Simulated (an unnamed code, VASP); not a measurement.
**Two plane-wave programs on MgTe**

Contents of POSCAR:

```
MgTe
1.0
    4.5200000000      0.0000000000      0.0000000000
   -2.2600000000      3.9144348251      0.0000000000
    0.0000000000      0.0000000000      7.3300000000
Te Mg
2 2
Direct
    0.6666666667      0.3333333333      0.8850000000
    0.3333333333      0.6666666667      0.3850000000
    0.6666666667      0.3333333333      0.5000000000
    0.3333333333      0.6666666667      0.0000000000
```

INCAR.step1

```
PREC = Accurate ; ENCUT = 520
EDIFF = 1E-5 ; ISMEAR = -1
SIGMA = 0.05 ; LREAL = F
LASPH = T ; NELM = 80
ALGO = Normal ; ISIF = 2
LWAVE = T ; LCHARG = F
GGA = PE
```

INCAR.step2

```
PREC = Accurate ; ENCUT = 520
EDIFF = 1E-7 ; ISMEAR = -1
SIGMA = 0.05 ; LREAL = F
LASPH = T ; NELM = 80
ALGO = Normal ; ISIF = 2
LWAVE = F ; LCHARG = F
METAGGA = R2SCAN ; LHFCALC = T
AEXX = 0.25 ; LMIXTAU = T
PRECFOCK = Fast ; ISTART = 1
HFRCUT = -1
```

KPOINTS

```
Automatic mesh
0
Gamma
  4 4 2
```

KPOINTS_OPT

```
path GMKGALHA,LM,KH
12
line-mode
reciprocal
 0.0000000000  0.0000000000  0.0000000000  G
 0.5000000000  0.0000000000  0.0000000000  M

 0.5000000000  0.0000000000  0.0000000000  M
 0.3333333333  0.3333333333  0.0000000000  K

 0.3333333333  0.3333333333  0.0000000000  K
 0.0000000000  0.0000000000  0.0000000000  G

 0.0000000000  0.0000000000  0.0000000000  G
 0.0000000000  0.0000000000  0.5000000000  A

 0.0000000000  0.0000000000  0.5000000000  A
 0.5000000000  0.0000000000  0.5000000000  L

 0.5000000000  0.0000000000  0.5000000000  L
 0.3333333333  0.3333333333  0.5000000000  H

 0.3333333333  0.3333333333  0.5000000000  H
 0.0000000000  0.0000000000  0.5000000000  A

 0.5000000000  0.0000000000  0.5000000000  L
 0.5000000000  0.0000000000  0.0000000000  M

 0.3333333333  0.3333333333  0.0000000000  K
 0.3333333333  0.3333333333  0.5000000000  H
```

Contents of input.yaml:

```yaml
crystal:
  lattice:
    - [4.52, 0.0, 0.0]
    - [-2.26, 3.9144348251, 0.0]
    - [0.0, 0.0, 7.33]
  atoms:
    - { symbol: Te, position: [0.6666666667, 0.3333333333, 0.885] }
    - { symbol: Te, position: [0.3333333333, 0.6666666667, 0.385] }
    - { symbol: Mg, position: [0.6666666667, 0.3333333333, 0.5] }
    - { symbol: Mg, position: [0.3333333333, 0.6666666667, 0.0] }
hamiltonian:
  xc: r2scan0
  pseudopotentials: { kind: paw }
kpoints:
  mp_grid: { grid: [4, 4, 2] }
  band_path:
    path:
      - [[0.0, 0.0, 0.0], [0.5, 0.0, 0.0], [0.3333333333, 0.3333333333, 0.0], [0.0, 0.0, 0.0], [0.0, 0.0, 0.5], [0.5, 0.0, 0.5], [0.3333333333, 0.3333333333, 0.5], [0.0, 0.0, 0.5]]
      - [[0.5, 0.0, 0.5], [0.5, 0.0, 0.0]]
      - [[0.3333333333, 0.3333333333, 0.0], [0.3333333333, 0.3333333333, 0.5]]
    npoints: 4
scf:
  occupations: { method: fermi_dirac, width: 0.05 }
  n_extra_bands: 10
output:
  forces: true
  stress: true
  eigenvalues: true
  fatbands: false
  write_density: true
  write_potential: true
  elf: true
  volumetric_format: npy
```

Alike in both runs: task band structure; functional r2SCAN0; k mesh 4 × 4 × 2; occupations fermi-dirac, width 0.05 eV; no spin polarisation.

|  | VASP | unnamed code |
| --- | --- | --- |
| version | VASP 6.6.1 | unnamed code |
| potentials or method | VASP PAW PBE potentials, release 64 (Te, Mg) | unnamed-code PAW |
| plane-wave cutoff (eV) | 520 | 500 |
| valence electrons in the cell | 16 | 52 |

|  | VASP | unnamed code | unnamed code less VASP |
| --- | --- | --- | --- |
| gap on the k mesh at the Fermi level (eV) | 4.41 | 4.49 | +0.072 |
| least direct gap on the mesh (eV) | 4.41 | 4.49 | +0.072 |
| gap along the band path (eV) | 4.41 | 4.49 | +0.072 |
| pressure (GPa) | 1.0 | 1.4 | +0.34 |
| largest component of the traceless stress (GPa) | 1.02 | 0.96 | -0.060 |
| rms of the force components (eV/Å) | 0.136 | 0.137 | +0.0010 |

Atom by atom the forces differ by 0.001 eV/Å (rms over components). The two sets of potentials don't hold the same shells in valence.

Caveats: the k mesh is coarse (spacing up to 0.43 Å⁻¹), so the values aren't converged, least of all with exact exchange; spin-orbit coupling is left out, which moves the levels of the heavy elements; the PAW data sets were made with another functional, which shifts forces and pressure a little (VASP); the PAW data sets come from PBE, with cores solved anew for the run's functional, which leaves a small shift of forces and pressure (unnamed code); the thresholds are loose for stress (unnamed code).

Run times:

|  | VASP | unnamed code |
| --- | --- | --- |
| wall time | not given | 43 s |
| run on | 1 core | 2 threads |
| processor | AMD EPYC 7R13 (Zen 3) | AMD EPYC 7R13 (Zen 3) |
| GPUs | none | 1 NVIDIA H100 GPU |
| launch command | `mpirun -np 1 vasp_std > vasp.out` | not recorded |

Each run was timed once on a host shared with other jobs, which can slow it. A run may also have computed things that aren't shown. The unnamed code was a development build.
